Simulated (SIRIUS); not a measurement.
# SnP (Fm-3m) in SIRIUS: convergence with density cutoff

Aim: find how far density cutoff must go before the results for SnP settle, at PBE. This setting moves, with any that are tied to it; all else stays.

Everything below comes from runs of SIRIUS 7.10.0. Logs are shortened: lines on timing, memory, paths and dates and some standing lists are left out, and cuts for length are marked. The log counts tension as positive stress, the text compression.

### Step 1. The structure

It takes space group Fm-3m (No. 225, cubic). Conventional cell: a = 5.559 Å, b = 5.559 Å, c = 5.559 Å, α = 90.00°, β = 90.00°, γ = 90.00°. Sn (site symmetry m-3m) has 6 P at 2.78 Å as nearest neighbours. Around P (site symmetry m-3m) lie 6 Sn at 2.78 Å.

The cell comes from a database or a generator and needn't be the stable form of this composition.

### Step 2. With density cutoff 4262.5 eV

Input file sirius.json:

```json
{
  "control": {
    "processing_unit": "cpu",
    "verbosity": 2,
    "num_bands_to_print": 17,
    "print_forces": true,
    "print_stress": true
  },
  "parameters": {
    "electronic_structure_method": "pseudopotential",
    "xc_functionals": ["XC_GGA_X_PBE", "XC_GGA_C_PBE"],
    "gk_cutoff": 7.8,
    "pw_cutoff": 17.7,
    "ngridk": [8, 8, 8],
    "shiftk": [0, 0, 0],
    "smearing": "gaussian",
    "smearing_width": 0.0018374661,
    "num_bands": 17,
    "num_mag_dims": 0,
    "num_dft_iter": 100,
    "energy_tol": 1e-08,
    "density_tol": 1e-06
  },
  "iterative_solver": {
    "type": "davidson",
    "min_tolerance": 1e-10
  },
  "mixer": {
    "type": "anderson",
    "beta": 0.7,
    "max_history": 8
  },
  "settings": {
    "tol_ne": 1e-10
  },
  "unit_cell": {
    "lattice_vectors": [
      [0.0, 5.252184504615, 5.252184504615],
      [5.252184504615, 0.0, 5.252184504615],
      [5.252184504615, 5.252184504615, 0.0]
    ],
    "atom_coordinate_units": "lattice",
    "atom_types": ["Sn", "P"],
    "atom_files": {
      "P": "P.json",
      "Sn": "Sn.json"
    },
    "atoms": {
      "Sn": [
        [0.5, 0.5, 0.5]
      ],
      "P": [
        [0.0, 0.0, 0.0]
      ]
    }
  }
}
```

Potentials or basis: SSSP 1.3.0 PBE efficiency.

The run is started by

```bash
$ upf_to_json P.pbe-n-rrkjus_psl.1.0.0.UPF
$ upf_to_json Sn_pbe_v1.uspp.F.UPF
$ OMP_NUM_THREADS=1 sirius.scf --input=sirius.json --output=out.json --task=0
```

It took 45 s on 1 thread of Arm Neoverse V1, shared host; peak memory 0.37 GiB.

Results:

- Free energy: -2412.0903 eV
- Pressure: 1.4 GPa
- Band gap on the k mesh: none (metal or under the smearing width)

### Step 3. With density cutoff 5388 eV

sirius.json: that of step 2 with these lines changed.

```diff
@@ -12,3 +12,3 @@
     "gk_cutoff": 7.8,
-    "pw_cutoff": 17.7,
+    "pw_cutoff": 19.9,
     "ngridk": [8, 8, 8],
@@ -37,6 +37,7 @@
     "lattice_vectors": [
-      [0.0, 5.252184504615, 5.252184504615],
-      [5.252184504615, 0.0, 5.252184504615],
-      [5.252184504615, 5.252184504615, 0.0]
+      [0.0, 0.707106781187, 0.707106781187],
+      [0.707106781187, 0.0, 0.707106781187],
+      [0.707106781187, 0.707106781187, 0.0]
     ],
+    "lattice_vectors_scale": 7.4277105585,
     "atom_coordinate_units": "lattice",
```

Potentials or basis: SSSP 1.3.0 PBE efficiency.

The run is started by

```bash
$ upf_to_json P.pbe-n-rrkjus_psl.1.0.0.UPF
$ upf_to_json Sn_pbe_v1.uspp.F.UPF
$ OMP_NUM_THREADS=1 sirius.scf --input=sirius.json --output=out.json --task=0
```

Run time: 47 s. Hardware: 1 thread of Arm Neoverse V1, shared host; peak memory 0.43 GiB.

The run converged. Its results:

```yaml
Free_energy: -2412.0900 eV
Pressure: 1.4 GPa
Band_gap_on_the_k_mesh: none (metal or under the smearing width)
```

### Step 4. With density cutoff 6645.2 eV

sirius.json: that of step 3 with these lines changed.

```diff
@@ -12,3 +12,3 @@
     "gk_cutoff": 7.8,
-    "pw_cutoff": 19.9,
+    "pw_cutoff": 22.1,
     "ngridk": [8, 8, 8],
@@ -37,7 +37,6 @@
     "lattice_vectors": [
-      [0.0, 0.707106781187, 0.707106781187],
-      [0.707106781187, 0.0, 0.707106781187],
-      [0.707106781187, 0.707106781187, 0.0]
+      [0.0, 5.252184504615, 5.252184504615],
+      [5.252184504615, 0.0, 5.252184504615],
+      [5.252184504615, 5.252184504615, 0.0]
     ],
-    "lattice_vectors_scale": 7.4277105585,
     "atom_coordinate_units": "lattice",
```

The run is started by

```bash
$ upf_to_json P.pbe-n-rrkjus_psl.1.0.0.UPF
$ upf_to_json Sn_pbe_v1.uspp.F.UPF
$ OMP_NUM_THREADS=1 sirius.scf --input=sirius.json --output=out.json --task=0
```

Run time: 47 s. Hardware: 1 thread of Arm Neoverse V1, shared host; peak memory 0.52 GiB.

It converged, with:

* Free energy: -2412.0900 eV
* Pressure: 1.4 GPa
* Band gap on the k mesh: none (metal or under the smearing width)

### Step 5. With density cutoff 8777.8 eV

sirius.json: that of step 4 with these lines changed.

```diff
@@ -12,3 +12,3 @@
     "gk_cutoff": 7.8,
-    "pw_cutoff": 22.1,
+    "pw_cutoff": 25.4,
     "ngridk": [8, 8, 8],
```

The run is started by

```bash
$ upf_to_json P.pbe-n-rrkjus_psl.1.0.0.UPF
$ upf_to_json Sn_pbe_v1.uspp.F.UPF
$ OMP_NUM_THREADS=1 sirius.scf --input=sirius.json --output=out.json --task=0
```

Run time: 52 s. Hardware: 1 thread of Arm Neoverse V1, shared host; peak memory 0.64 GiB.

The run converged. Its results:

```yaml
Free_energy: -2412.0900 eV
Pressure: 1.4 GPa
Band_gap_on_the_k_mesh: none (metal or under the smearing width)
```

### Step 6. With density cutoff 11206.9 eV

sirius.json: that of step 5 with these lines changed.

```diff
@@ -12,3 +12,3 @@
     "gk_cutoff": 7.8,
-    "pw_cutoff": 25.4,
+    "pw_cutoff": 28.7,
     "ngridk": [8, 8, 8],
```

Potentials or basis: SSSP 1.3.0 PBE efficiency.

The run is started by

```bash
$ upf_to_json P.pbe-n-rrkjus_psl.1.0.0.UPF
$ upf_to_json Sn_pbe_v1.uspp.F.UPF
$ OMP_NUM_THREADS=1 sirius.scf --input=sirius.json --output=out.json --task=0
```

Wall time 56 s (1 thread of Arm Neoverse V1, shared host); peak memory 0.83 GiB.

Results (log left out):

* Free energy: -2412.0900 eV
* Pressure: 1.4 GPa
* Band gap on the k mesh: none (metal or under the smearing width)

### Step 7. With density cutoff 14996.7 eV

sirius.json: that of step 6 with these lines changed.

```diff
@@ -12,3 +12,3 @@
     "gk_cutoff": 7.8,
-    "pw_cutoff": 28.7,
+    "pw_cutoff": 33.2,
     "ngridk": [8, 8, 8],
```

Potentials or basis: SSSP 1.3.0 PBE efficiency.

The run is started by

```bash
$ upf_to_json P.pbe-n-rrkjus_psl.1.0.0.UPF
$ upf_to_json Sn_pbe_v1.uspp.F.UPF
$ OMP_NUM_THREADS=1 sirius.scf --input=sirius.json --output=out.json --task=0
```

The log of the run:

```text
[info] SIRIUS version : 7.10.0
[info] number of MPI ranks           : 1
[info] MPI grid                      : 1 1
[info] maximum number of OMP threads : 1
[fft] FFT context for density and potential
[fft] =====================================
[fft]   comm size                             : 1
[fft]   plane wave cutoff                     : 33.2
[fft]   grid size                             : 81 81 81   total : 531441
[fft]   grid limits                           : -40 40   -40 40   -40 40
[fft]   number of G-vectors within the cutoff : 89544
[fft]   local number of G-vectors             : 89544
[fft]   number of G-shells                    : 4335
[fft] FFT context for coarse grid
[fft] =====================================
[fft]   comm size                             : 1
[fft]   plane wave cutoff                     : 15.6
[fft]   grid size                             : 40 40 40   total : 64000
[fft]   grid limits                           : -19 20   -19 20   -19 20
[fft]   number of G-vectors within the cutoff : 9322
[fft]   local number of G-vectors             : 9322
[fft]   number of G-shells                    : 529
[unit cell] lattice vectors
[unit cell]   a1 :       0.0000000000      5.2521845046      5.2521845046
[unit cell]   a2 :       5.2521845046      0.0000000000      5.2521845046
[unit cell]   a3 :       5.2521845046      5.2521845046      0.0000000000
[unit cell] reciprocal lattice vectors
[unit cell]   b1 :      -0.5981497129      0.5981497129      0.5981497129
[unit cell]   b2 :       0.5981497129     -0.5981497129      0.5981497129
[unit cell]   b3 :       0.5981497129      0.5981497129     -0.5981497129
[unit cell] unit cell volume :       289.76766279 [a.u.^3]
[unit cell] 1/sqrt(omega)    :         0.05874556
[unit cell] MT volume        :         0.00000000 ( 0.00%)
[unit cell] IT volume        :       289.76766279 (100.00%)
[unit cell] number of atom types : 2
[unit cell] type id : 0 symbol : Sn mt_radius : 208.091314 num_atoms : 1
[unit cell] type id : 1 symbol :  P mt_radius : 101.184927 num_atoms : 1
[unit cell] total number of atoms : 2
[unit cell] number of symmetry classes : 2
[unit cell] number of PAW atoms : 0
[unit cell] atom id  type id  class id             position                      vector_field
[unit cell] ------------------------------------------------------------------------------------------
[unit cell]      0        0        0      0.50000   0.50000   0.50000      0.00000   0.00000   0.00000
[unit cell]      1        1        1      0.00000   0.00000   0.00000      0.00000   0.00000   0.00000
[unit cell] atom id         position (Cartesian, a.u.)
[unit cell] ---------------------------------------------
[unit cell]      0       5.252185    5.252185    5.252185
[unit cell]      1       0.000000    0.000000    0.000000
[unit cell] class id : 0 atom id : 0
[unit cell] class id : 1 atom id : 1
[unit cell] minimum bond length:     5.252185
[unit cell] total number of pseudo wave-functions: 13
[sym] space group number   : 225
[sym] international symbol : Fm-3m
[... 376 lines left out ...]
[find] ewald contribution             :     -55.49201105
[find] PAW contribution               :       0.00000000
[find] smearing (-TS)                 :      -0.00008933
[find] SCF correction                 :       0.00000003
[find] Total energy                   :     -88.64258114 (Ha),    -177.28516228 (Ry)
[find] Free energy (E-TS)             :     -88.64267047 (Ha),    -177.28534094 (Ry)
[find] band gap (eV)                  :       0.00000000
[find] Efermi                         :       0.37888295
[find] iteration : 17, RMS : 8.311784588285e-10, energy difference : -5.542233338929e-12
[find] Hartree energy of density residual : 2.787872533216e-16
[find] bands are converged : true
[find] iterative solver converged : true
[find] converged after 18 SCF iterations!
[find] Charges and magnetic moments
[find] --------------------------------------------------------------------------------
[find] total charge          : 19.000000
[find] Energy
[find] --------------------------------------------------------------------------------
[find] valence_eval_sum               :      -2.51916630
[find] <rho|V^{XC}>                   :     -15.67020558
[find] <rho|E^{XC}>                   :     -25.98663919
[find] <mag|B^{XC}>                   :       0.00000000
[find] <rho|V^{H}>                    :      40.62994042
[find] one-electron contribution      :     -27.47890113 (Ha),     -54.95780227 (Ry)
[find] hartree contribution           :      20.31497021
[find] xc contribution                :     -25.98663919
[find] ewald contribution             :     -55.49201105
[find] PAW contribution               :       0.00000000
[find] smearing (-TS)                 :      -0.00008933
[find] SCF correction                 :       0.00000003
[find] Total energy                   :     -88.64258114 (Ha),    -177.28516228 (Ry)
[find] Free energy (E-TS)             :     -88.64267047 (Ha),    -177.28534094 (Ry)
[find] band gap (eV)                  :       0.00000000
[find] Efermi                         :       0.37888295
[ground_state] === stress tensor components [kbar] ===
[ground_state] === stress_kin ===
[ground_state] -8923.478402   -0.000000   -0.000000
[ground_state]    -0.000000-8923.478402    0.000000
[ground_state]    -0.000000    0.000000-8923.478402
[ground_state] === stress_har ===
[ground_state] -6875.473664   -0.000000   -0.000000
[ground_state]    -0.000000-6875.473664    0.000000
[ground_state]    -0.000000    0.000000-6875.473664
[ground_state] === stress_ewald ===
[ground_state] 18780.921489    0.000000    0.000000
[ground_state]     0.00000018780.921489   -0.000000
[ground_state]     0.000000   -0.00000018780.921489
[ground_state] === stress_vloc ===
[ground_state] -2522.923214   -0.000000    0.000000
[ground_state]    -0.000000-2522.923214    0.000000
[ground_state]     0.000000    0.000000-2522.923214
[ground_state] === stress_xc ===
[ground_state] -10214.822286   -0.000000    0.000000
[ground_state]    -0.000000-10214.822286    0.000000
[ground_state]     0.000000    0.000000-10214.822286
[ground_state] === stress_core ===
[ground_state] 15129.620683    0.000000    0.000000
[ground_state]     0.00000015129.620683   -0.000000
[ground_state]     0.000000   -0.00000015129.620683
[ground_state] === stress_nonloc ===
[ground_state]  -367.110103   -0.000000   -0.000000
[ground_state]    -0.000000 -367.110103    0.000000
[ground_state]    -0.000000    0.000000 -367.110103
[ground_state] === stress_us ===
[ground_state] -5020.533872   -0.000000    0.000000
[ground_state]    -0.000000-5020.533872    0.000000
[ground_state]     0.000000    0.000000-5020.533872
[ground_state] === stress_us_nl ===
[ground_state] -5387.643975   -0.000000   -0.000000
[ground_state]    -0.000000-5387.643975    0.000000
[ground_state]    -0.000000    0.000000-5387.643975
[ground_state] === stress_total ===
[ground_state]   -13.799369    0.000000   -0.000000
[ground_state]     0.000000  -13.799369   -0.000000
[ground_state]    -0.000000   -0.000000  -13.799369
[ground_state] ==== total Forces in Ha/bohr =====
[ground_state] atom:    0, force:       0.0000000      0.0000000      0.0000000
[ground_state] atom:    1, force:       0.0000000      0.0000000      0.0000000
[ground_state] ==== ultrasoft contribution from Qij =====
[ground_state] atom:    0, force:       0.0000000      0.0000000      0.0000000
[ground_state] atom:    1, force:       0.0000000      0.0000000      0.0000000
[ground_state] ==== non-local contribution from Beta-projector =====
[ground_state] atom:    0, force:       0.0000000      0.0000000      0.0000000
[ground_state] atom:    1, force:       0.0000000      0.0000000      0.0000000
[ground_state] ==== contribution from local potential =====
[ground_state] atom:    0, force:       0.0000000      0.0000000      0.0000000
[ground_state] atom:    1, force:       0.0000000      0.0000000      0.0000000
[ground_state] ==== contribution from core density =====
[ground_state] atom:    0, force:       0.0000000      0.0000000      0.0000000
[ground_state] atom:    1, force:       0.0000000      0.0000000      0.0000000
[ground_state] ==== Ewald forces from ions =====
[ground_state] atom:    0, force:       0.0000000      0.0000000      0.0000000
[ground_state] atom:    1, force:       0.0000000      0.0000000      0.0000000
[~DFT_ground_state] local op. applied: 19125
[~DFT_ground_state] evp. work count: 4545.43
[~DFT_ground_state] number of iterative solver steps: 1333
```

It took 65 s on 1 thread of Arm Neoverse V1, shared host; peak memory 1.1 GiB.

What came out:

```
Free energy            : -2412.0899 eV
Pressure               : 1.4 GPa
Band gap on the k mesh : none (metal or under the smearing width)
```

### Step 8. Result

```tsv
density cutoff	energy less the tightest run, at zero smearing (meV/atom)	SCF cycles	CPU time (s)	peak memory (GiB)
4262.5 eV	-0.17	18	45	0.37
5388 eV	-0.03	18	47	0.43
6645.2 eV	-0.01	18	47	0.52
8777.8 eV	0.00	18	52	0.64
11206.9 eV	0.00	18	56	0.83
14996.7 eV	0.00	18	65	1.1
```

Against the tightest run, the energy stays within 1 meV/atom from 4262.5 eV on. The tightest run that finished is the yardstick and may itself not be fully converged.
